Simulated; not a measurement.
**MnSe (Fm-3m): equation of state**

An exercise on one series of results from a longer session: the logs are not shown, and one member is left open.

The COD entry's cell or inner coordinates are ideal or old and differ from later refinements, so a difference from it is no clean test against experiment.

Computed with an electronic-structure code (DFT PBE, scalar-relativistic, plane waves, PAW, unless a step's input says otherwise).

### The starting structure

It takes space group R-3m (No. 166, trigonal). The conventional cell has a = 3.822 Å, b = 3.822 Å, c = 9.322 Å, α = 90.00°, β = 90.00°, γ = 120.00°. Mn (site symmetry -3m) is surrounded by 6 Se at 2.70 Å. Se (site symmetry -3m) is surrounded by 6 Mn at 2.70 Å.

As a file:

```xyz
4
Lattice="-2.6872 -2.6872 5.3900 -5.3900 -2.6872 2.6872 -2.6872 -5.3900 2.6872" Properties=species:S:1:pos:R:3 pbc="T T T"
Mn    0.0000    0.0000    0.0000
Se    2.6989    2.6989    2.7068
Mn   -5.3822   -5.3822    5.3822
Se   -2.6832   -2.6832    8.0889
```

This cell comes from an earlier session at PBE: 19.659 Å³/atom at 0.00 GPa, on a 10×10×10 mesh. The large moments point both ways and cancel.

Volume factors to run: 0.980, 1.020, 0.960, 1.040.

Set-up of the first run:

The input, input.yaml:

```yaml
crystal:
  lattice:
    - [-2.669124673, -2.669124673, 5.3538309873]
    - [-5.3538309873, -2.669124673, 2.669124673]
    - [-2.669124673, -5.3538309873, 2.669124673]
  atoms:
    - { symbol: Mn, position: [0.0, 0.0, 0.0], spin: 4.58 }
    - { symbol: Se, position: [1.2500010727, -0.7499989273, -0.7499989273] }
    - { symbol: Mn, position: [0.5, 0.5, 0.5], spin: -4.58 }
    - { symbol: Se, position: [1.7499989273, -0.2500010727, -0.2500010727] }
basis:
  ecutwfc: 420
  ecutrho_ratio: 4
kpoints:
  mp_grid: { grid: [10, 10, 10] }
hamiltonian:
  xc: pbe
scf:
  occupations: { method: gaussian, width: 0.05 }
output:
  forces: true
  stress: true
  eigenvalues: true
  populations: true
magnetization:
  spin_polarized: true
relax:
  f_tol: 0.01
  max_steps: 40
  cell: { stress_tol: 0.1, fix: [volume] }
```

Run with:

```console
dft run input.yaml --threads 2 --pin off --max-ram 5120MiB --backend cpu --events-out ev --progress --plain --runs-dir out
```

Steps of the session up to this table: Volume × 0.980; At 1.020 of the relaxed volume; Volume × 0.960; Volume × 1.040.

One of the session's tables, all rows but one given; the rest of the session is left out.

It belongs to the step «The fit». 

```
volume (Å³/atom)  energy (meV/atom)  pressure (GPa)  gap (eV)  moment of atom 1 (μB)
          18.873               7.03            2.96      0.46                   4.10
          19.266               1.70            1.41      0.53                   4.13
          19.659               0.00            0.00      0.60                   4.16
          20.053                  ?               ?         ?                      ?
          20.446               6.18           -2.43      0.72                   4.22
```

**Question.** Estimate the row for volume (Å³/atom) = 20.053.

Worked estimate for «energy (meV/atom)». A straight line through the neighbours (19.659, 0.00) and (20.446, 6.18) gives 0.00 + (6.18 − 0.00) × (20.053 − 19.659) / (20.446 − 19.659) = 3.09; a parabola fitted to 3 rows on both sides gives 1.50.

**Answer.** energy (meV/atom): 1.60; pressure (GPa): -1.28; gap (eV): 0.66; moment of atom 1 (μB): 4.19. In «energy (meV/atom)» the line misses by +1.49 and the parabola by -0.10.

Caveats from the session: Warnings in the runs' records: stability check not made.

Time and hardware: 5 of the runs behind this (inputs of 4 atoms) needed 20 to 44 s of wall time each (median 21 s), on 2 threads of AMD EPYC 9R45 (Zen 5). The hosts were shared with other jobs. The program was a development build.
